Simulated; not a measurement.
## ScGa3: the effect of functional

Crystal: ScGa3.

```
Ga Sc
1.0
     4.09500    0.00000    0.00000
     0.00000    4.09500    0.00000
     0.00000    0.00000    4.09500
Ga Sc
3 1
Direct
  0.50000 0.50000 0.00000
  0.50000 0.00000 0.50000
  0.00000 0.50000 0.50000
  0.00000 0.00000 0.00000
```

Alike in all runs:

- Program: an electronic-structure code
- Task: band structure
- Potentials or basis: built-in PAW
- k mesh: 4 × 4 × 4
- Occupations: fermi-dirac, width 0.05 eV
- Spin: no spin polarisation

| functional | cutoff | pressure (GPa) |
| --- | --- | --- |
| LDA | 420 eV (not typed: the program's choice for these potentials) | -4.5 |
| PBEsol | 420 eV (not typed: the program's choice for these potentials) | -1.5 |
| r2SCAN | 500 eV (not typed: the program's choice for these potentials) | ? |

Task: What does the run with functional r2SCAN give?

Result: Pressure 0.2 GPa.

Caveats: all runs use coarse meshes; the PAW data sets come from PBE, with cores solved anew for the run's functional, which leaves a small shift of forces and pressure.

Wall times with 4 atoms in the input: PBEsol band structure, 2.7 s; LDA band structure, 4.1 s; r2SCAN band structure, 5.1 s. They ran on 2 threads of Arm Neoverse V2. The times give a sense of scale, and aren't a controlled comparison. The hosts were shared, and the program was a development build.
